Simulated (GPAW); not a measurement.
# Mo (Im-3m) in GPAW: settings compared

The runs below take Mo through single point, relaxation of cell and atoms, with PBE, PBE+D3(BJ).

Program: GPAW 26.7.0. These are calculated values, not measurements. Logs are shortened: lines on timing, memory, paths and dates and some standing lists are left out, and cuts for length are marked. The log counts tension as positive stress, the text compression.

### 1 The crystal as given

The structure is cubic, space group Im-3m (No. 229). Conventional cell: a = 3.168 Å, b = 3.168 Å, c = 3.168 Å, α = 90.00°, β = 90.00°, γ = 90.00°. Mo (site symmetry m-3m) is surrounded by 8 Mo at 2.74 Å.

### 2 Single point, PBE

The input, run.py:

```python
from ase.dft.bandgap import bandgap
from ase.io import read, write
from ase.units import GPa
from gpaw import GPAW, PW

atoms = read('POSCAR')

calc = GPAW(mode=PW(600),
            xc='PBE',
            kpts={'size': (12, 12, 12), 'gamma': True},
            occupations={'name': 'methfessel-paxton', 'order': 0, 'width': 0.026000000000000002},
            nbands=16,
            convergence={'density': 1e-05, 'energy': 1e-05},
            maxiter=150,
            txt='gpaw.txt')
atoms.calc = calc
energy = atoms.get_potential_energy()
forces = atoms.get_forces()
stress = atoms.get_stress()
calc.write('gs.gpw')
write('result.traj', atoms)
print(f'Energy: {energy:.6f} eV')
print('Forces (eV/A):')
print(forces.round(4))
print('Stress (GPa):', (stress / GPa).round(3))
print('Fermi level:', round(calc.get_fermi_level(), 4), 'eV')
print(f'Gap: {bandgap(calc)[0]:.4f} eV, direct: {bandgap(calc, direct=True)[0]:.4f} eV')
```

The input, POSCAR:

```
Mo
1.0
   -1.5838089719      1.5838089719      1.5838089719
    1.5838089719     -1.5838089719      1.5838089719
    1.5838089719      1.5838089719     -1.5838089719
Mo
1
Direct
    0.0000000000      0.0000000000      0.0000000000
```

Potentials or basis: GPAW PAW data sets (gpaw-data 1.2.1), pw.

Launch:

```
OMP_NUM_THREADS=1 python run.py
```

gpaw.txt:

```text
__  _  _
 | _ |_)|_||  |
 |__||  | ||/\| - 26.7.0

Input parameters:
  mode=PW(ecut=600.0),
  convergence={'density': 1e-05, 'energy': 1e-05},
  kpts=MonkhorstPack(size=(12, 12, 12), gamma=True),
  maxiter=150,
  nbands=16,
  occupations=Occupations(name='methfessel-paxton', order=0, width=0.026000000000000002),
  xc=XC(name='PBE')

Diagonalizing LCAO Hamiltonian
Converting LCAO to pw mode

       Mo

Atoms  # Å, Bohr magnetons
|   | symbol |        x |        y |        z |    initial magnetic moments |
|---|--------|----------|----------|----------|-----------------------------|
| 0 |     Mo | 0.000000 | 0.000000 | 0.000000 | ( 0.0000,  0.0000,  0.0000) |

Unit cell  # Å
| periodic |         x |         y |         z |  lengths |     angles |
|----------|-----------|-----------|-----------|----------|------------|
|      yes | -1.583809 |  1.583809 |  1.583809 | 2.743238 | 109.471221 |
|      yes |  1.583809 | -1.583809 |  1.583809 | 2.743238 | 109.471221 |
|      yes |  1.583809 |  1.583809 | -1.583809 | 2.743238 | 109.471221 |

Number of symmetries: 48
Symmetry operations  # r_c * U_cc + t_c -> r_c
|    | kind |            matrix            |
|----|------|------------------------------|
|  0 |  σ   |  1, 1, 1,  0, 0,-1,  0,-1, 0 |
|  1 |  C4  |  1, 1, 1,  0, 0,-1, -1, 0, 0 |
|  2 |  C2  |  1, 1, 1,  0,-1, 0,  0, 0,-1 |
|  3 |  S6  |  1, 1, 1,  0,-1, 0, -1, 0, 0 |
|  4 |  S6  |  1, 1, 1, -1, 0, 0,  0, 0,-1 |
|  5 |  C4  |  1, 1, 1, -1, 0, 0,  0,-1, 0 |
|  6 |  E   |  1, 0, 0,  0, 1, 0,  0, 0, 1 |
|  7 |  σ   |  1, 0, 0,  0, 1, 0, -1,-1,-1 |
|  8 |  σ   |  1, 0, 0,  0, 0, 1,  0, 1, 0 |
|  9 |  C3  |  1, 0, 0,  0, 0, 1, -1,-1,-1 |
| 10 |  C3  |  1, 0, 0, -1,-1,-1,  0, 1, 0 |
| 11 |  σ   |  1, 0, 0, -1,-1,-1,  0, 0, 1 |
| 12 |  σ   |  0, 1, 0,  1, 0, 0,  0, 0, 1 |
| 13 |  C2  |  0, 1, 0,  1, 0, 0, -1,-1,-1 |
| 14 |  C3  |  0, 1, 0,  0, 0, 1,  1, 0, 0 |
| 15 |  S4  |  0, 1, 0,  0, 0, 1, -1,-1,-1 |
| 16 |  S4  |  0, 1, 0, -1,-1,-1,  1, 0, 0 |
| 17 |  C3  |  0, 1, 0, -1,-1,-1,  0, 0, 1 |
| 18 |  C3  |  0, 0, 1,  1, 0, 0,  0, 1, 0 |
| 19 |  S4  |  0, 0, 1,  1, 0, 0, -1,-1,-1 |
| 20 |  σ   |  0, 0, 1,  0, 1, 0,  1, 0, 0 |
| 21 |  C3  |  0, 0, 1,  0, 1, 0, -1,-1,-1 |
| 22 |  C2  |  0, 0, 1, -1,-1,-1,  1, 0, 0 |
| 23 |  S4  |  0, 0, 1, -1,-1,-1,  0, 1, 0 |
| 24 |  C4  |  0, 0,-1,  1, 1, 1,  0,-1, 0 |
| 25 |  σ   |  0, 0,-1,  1, 1, 1, -1, 0, 0 |
| 26 |  S6  |  0, 0,-1,  0,-1, 0,  1, 1, 1 |
| 27 |  C2  |  0, 0,-1,  0,-1, 0, -1, 0, 0 |
| 28 |  C4  |  0, 0,-1, -1, 0, 0,  1, 1, 1 |
| 29 |  S6  |  0, 0,-1, -1, 0, 0,  0,-1, 0 |
| 30 |  S6  |  0,-1, 0,  1, 1, 1,  0, 0,-1 |
| 31 |  C4  |  0,-1, 0,  1, 1, 1, -1, 0, 0 |
| 32 |  C4  |  0,-1, 0,  0, 0,-1,  1, 1, 1 |
| 33 |  S6  |  0,-1, 0,  0, 0,-1, -1, 0, 0 |
| 34 |  σ   |  0,-1, 0, -1, 0, 0,  1, 1, 1 |
| 35 |  C2  |  0,-1, 0, -1, 0, 0,  0, 0,-1 |
| 36 |  C2  | -1, 0, 0,  1, 1, 1,  0, 0,-1 |
| 37 |  S6  | -1, 0, 0,  1, 1, 1,  0,-1, 0 |
| 38 |  S6  | -1, 0, 0,  0, 0,-1,  1, 1, 1 |
| 39 |  C2  | -1, 0, 0,  0, 0,-1,  0,-1, 0 |
| 40 |  C2  | -1, 0, 0,  0,-1, 0,  1, 1, 1 |
| 41 |  i   | -1, 0, 0,  0,-1, 0,  0, 0,-1 |
| 42 |  S4  | -1,-1,-1,  1, 0, 0,  0, 1, 0 |
| 43 |  C3  | -1,-1,-1,  1, 0, 0,  0, 0, 1 |
| 44 |  C3  | -1,-1,-1,  0, 1, 0,  1, 0, 0 |
| 45 |  σ   | -1,-1,-1,  0, 1, 0,  0, 0, 1 |
| 46 |  S4  | -1,-1,-1,  0, 0, 1,  1, 0, 0 |
| 47 |  C2  | -1,-1,-1,  0, 0, 1,  0, 1, 0 |

BZ-sampling:
  Number of BZ points: 1728
  Number of IBZ points: 72

  Monkhorst-Pack size: [12, 12, 12]
  Monkhorst-Pack shift: [0.041666666666666664, 0.041666666666666664, 0.041666666666666664]

K-points  # in reciprocal-cell coordinates
|     |                                coordinates |     weight |
|-----|--------------------------------------------|------------|
|   0 | ( -0.00000000,  -0.00000000,  -0.00000000) | 0.00057870 |
|   1 | (  0.08333333,  -0.00000000,  -0.00000000) | 0.00694444 |
|   2 | (  0.08333333,   0.08333333,  -0.08333333) | 0.00347222 |
|   3 | (  0.16666667,  -0.00000000,  -0.08333333) | 0.01388889 |
|   4 | (  0.16666667,  -0.00000000,  -0.00000000) | 0.00694444 |
|   5 | (  0.16666667,   0.08333333,  -0.08333333) | 0.01388889 |
|   6 | (  0.16666667,   0.16666667,  -0.16666667) | 0.00347222 |
|   7 | (  0.25000000,  -0.08333333,  -0.08333333) | 0.00462963 |
|   8 | (  0.25000000,  -0.00000000,  -0.08333333) | 0.02777778 |
|   9 | (  0.25000000,  -0.00000000,  -0.00000000) | 0.00694444 |
| ... |                                            |            |
|  71 | (  0.50000000,   0.50000000,   0.50000000) | 0.00057870 |

Plane wave coefficients: 555
Cutoff: 600.0 eV

Spin-components: 1 (collinear spins)
Bands:           16
Projectors:      6
Spin-degeneracy: 2
Datatype:        complex128

Parallelization:
  kpt:    1
  domain: 1
  band:   1

Density:
  Valence electrons: 14.0
  Components: 1
  Grid points: [16 16 16]
  Charge: 0.0  # |e|

Potential:
  Grid points: [16 16 16]

species:
  Mo:
    name:    Molybdenum
    Z:       42.0
    valence: 14
    core:    28
    charge:  0.0  # [|e|]
    compensation charges:
      type: gauss
      rc: 0.38  # [Å]
      lmax: 2
    cutoffs:
      filter: 2.16  # [Å]
      core: 1.42  # [Å]
    projectors
    | kind |    occ | energy [eV] | rcut [Å] |
    |------|--------|-------------|----------|
    |   4s |  2.000 |     -64.307 |    1.238 |
    |   5s |  1.000 |      -4.084 |    1.238 |
    |   4p |  6.000 |     -38.491 |    1.296 |
    |   5p |  0.000 |      -1.044 |    1.296 |
    |   4d |  5.000 |      -3.754 |    1.296 |
    |    d |        |      23.458 |    1.296 |

    Using partial waves for Mo as LCAO basis

Reference energy: -110134.072632  # eV

eigensolver:
  PPCG
  Converge bands: occupied
  niter=2

density mixing:
  MSR1-Mixer
  Pratt-step length: 0.05
  Maximum mixing coefficient: 0.75
  Old densities: 10
  SVD Regularization: 0.005
  Good broyden scale: 1.0
  Trust region scale: 1.0
  Backstep threshold: 4.0
  History deletion threshold: 6.0
  Fourier metric: weight=20.0, sigma=0.015

occupation numbers:
  Methfessel-Paxton:
    width: 0.0260  # eV
    order: 0

poisson solver:
  ecut: 4800.0  # eV

xc functional:
  name: PBE with 2 nearest neighbor stencil

convergence criteria:
- Maximum integral of absolute [dens]ity change: 1e-05 electrons / valence electron
- Maximum [total energy] change in last 3 cyles: 1e-05 eV / valence electron
- Maximum integral of absolute [eigenst]ate change: 4e-08 eV^2 / valence electron
maximum number of iterations: 150

SCF iterations
|iter     | |      energy | eigst |  dens |
|---------|-|-------------|-------|-------|
|iter:   1| |  -12.166700 | +0.30 |       |
|iter:   2| |  -12.003165 | -2.23 | -0.99 |
|iter:   3| |  -11.278919 | -1.46 | -1.03 |
|iter:   4| |  -11.275340 | -2.93 | -1.81 |
|iter:   5| |  -11.276214 | -4.01 | -2.16 |
|iter:   6| |  -11.276220 | -5.83 | -3.45 |
|iter:   7| |  -11.276221c| -6.87 | -3.92 |
|iter:   8| |  -11.276221c| -8.17c| -5.22c|

Converged in 8 steps
Energy contributions relative to reference atoms: (reference = -110134.072632)

Energy contributions:
  Kinetic:         -13.623111
  Coulomb:           7.840381
  Zero:             -0.255456
  External:          0.000000
  Xc:               -5.237956
  Entropy:          -0.000157
  Spinorbit:         0.000000
  ----------------------------
  Free energy:     -11.276299
  Extrapolated:    -11.276221

dipole moment: (-5.926773, -5.926773, -5.926773)  # |e|*Ang

Fermi level: 13.185
Eigenvalues  # (at kpt = [-0.000, -0.000, -0.000])
| band index |      eig [eV] | occ [0-2] |
|------------|---------------|-----------|
|          0 |       -48.077 |     2.000 |
|          1 |       -21.423 |     2.000 |
|          2 |       -21.423 |     2.000 |
|          3 |       -21.423 |     2.000 |
|          4 |         6.132 |     2.000 |
|          5 |        11.937 |     2.000 |
[... 8 lines left out ...]
|         14 |        39.163 |     0.000 |
|         15 |        42.849 |     0.000 |

No gap
No difference between direct/indirect transitions

Forces  # eV/Ang
|       x |       y |       z |
|---------|---------|---------|
| 0.00000 | 0.00000 | 0.00000 |  # Mo   0

Stress tensor  # eV/Ang^3
|         x |         y |         z |
|-----------|-----------|-----------|
|  0.014247 | -0.000000 | -0.000000 |
| -0.000000 |  0.014247 | -0.000000 |
| -0.000000 | -0.000000 |  0.014247 |

# Writing to gs.gpw (mode='')
```

Wall time 7.7 s (1 thread of Intel Xeon Platinum 8488C (Sapphire Rapids), shared host); peak memory 0.14 GiB.

What came out:

```
Free energy            : -11.2763 eV
Pressure               : -2.3 GPa
Band gap on the k mesh : none (metal or under the smearing width)
```

Levels at points of the mesh, in eV from the Fermi level:
```
           k point  band 5  band 6  band 7  band 8  band 9  band 10
(0.00, 0.00, 0.00)   -7.05   -1.25   -1.25   -1.25    1.66     1.66
(0.50, 0.50, 0.00)   -5.09   -3.21    1.62    1.69    2.28     4.64
(0.50, 0.50, 0.50)   -5.18   -5.18    3.91    3.91    3.91     9.04
```

### 3 Relaxation of cell and atoms, PBE+D3(BJ), target pressure 5 GPa, at which the enthalpy is minimised

The input, run.py:

```python
from ase.calculators.mixing import SumCalculator
from ase.filters import FrechetCellFilter
from ase.io import read, write
from ase.optimize import FIRE
from ase.units import GPa
from dftd3.ase import DFTD3
from gpaw import GPAW, PW

atoms = read('Mo.xyz')

calc = GPAW(mode=PW(600),
            xc='PBE',
            kpts={'size': (12, 12, 12), 'gamma': True},
            occupations={'name': 'fermi-dirac', 'width': 0.05},
            nbands=16,
            convergence={'density': 1e-05, 'forces': 0.0001},
            maxiter=150,
            txt='gpaw.txt')
atoms.calc = SumCalculator([calc, DFTD3(method='pbe', damping='d3bj')])
opt = FIRE(FrechetCellFilter(atoms, scalar_pressure=5 * GPa), trajectory='relax.traj', logfile='-')
done = opt.run(fmax=0.05, steps=100)
calc.write('gs.gpw')
write('result.traj', atoms)
print('Converged:', done)
print('Cell:', atoms.cell.cellpar().round(4))
print('Volume:', round(atoms.get_volume(), 4))
print(atoms.get_scaled_positions().round(5))
```

The input, Mo.xyz:

```xyz
1
Lattice="-1.5838089719 1.5838089719 1.5838089719 1.5838089719 -1.5838089719 1.5838089719 1.5838089719 1.5838089719 -1.5838089719" Properties=species:S:1:pos:R:3 pbc="T T T"
Mo     0.0000000000      0.0000000000      0.0000000000
```

Potentials or basis: GPAW PAW data sets (gpaw-data 1.2.1), pw.

Launch:

```
OMP_NUM_THREADS=1 python run.py
```

Run time: 61 s. Hardware: 1 thread of Intel Xeon Platinum 8488C (Sapphire Rapids), shared host; peak memory 0.22 GiB.

It converged, with:

* Free energy: -11.9931 eV
* Relaxed volume: 15.07 Å³/atom
* Relaxed cell: a = 2.695 Å, b = 2.695 Å, c = 2.695 Å, α = 109.47°, β = 109.47°, γ = 109.47°
* Space group after relaxing (to 0.05 Å): Im-3m (No. 229)
* Energy change on relaxing (the enthalpy is what falls): -14.7 meV/atom
* Ionic steps: 10
* Pressure after relaxing: 4.5 GPa
* Band gap on the k mesh: none (metal or under the smearing width)
* Dispersion energy per atom: -0.741 eV

The path:
```csv
step,energy change (eV),largest force (eV/Å),pressure (GPa),volume (Å³)
1,0.0000,0.0000,-9.61,15.89
2,-0.0176,0.0000,1.66,15.22
3,0.0303,0.0000,18.51,14.43
4,0.0162,0.0000,15.35,14.56
5,-0.0026,0.0000,10.01,14.80
6,-0.0154,0.0000,3.99,15.09
7,-0.0153,0.0000,4.04,15.09
8,-0.0152,0.0000,4.14,15.09
9,-0.0150,0.0000,4.29,15.08
10,-0.0147,0.0000,4.47,15.07
```

Final structure:
```
Mo
1.0
    -1.55597    1.55597    1.55597
     1.55597   -1.55597    1.55597
     1.55597    1.55597   -1.55597
Mo
1
Direct
  0.00000 0.00000 0.00000
```

Levels at points of the mesh, in eV from the Fermi level:
| k point | band 4 | band 5 | band 6 | band 7 | band 8 | band 9 | band 10 | band 11 |
| --- | --- | --- | --- | --- | --- | --- | --- | --- |
| (0.00, 0.00, 0.00) | -34.50 | -7.23 | -1.36 | -1.36 | -1.36 | 1.74 | 1.74 | 15.27 |
| (0.50, 0.50, 0.00) | -34.52 | -5.41 | -3.47 | 1.80 | 1.82 | 2.44 | 5.01 | 12.23 |
| (0.50, 0.50, 0.50) | -35.56 | -5.59 | -5.59 | 4.21 | 4.21 | 4.21 | 9.47 | 9.47 |

Caveat: the real-space grid changes only in steps as the cell moves; pairwise dispersion overbinds metals, which lowers pressure and volume.
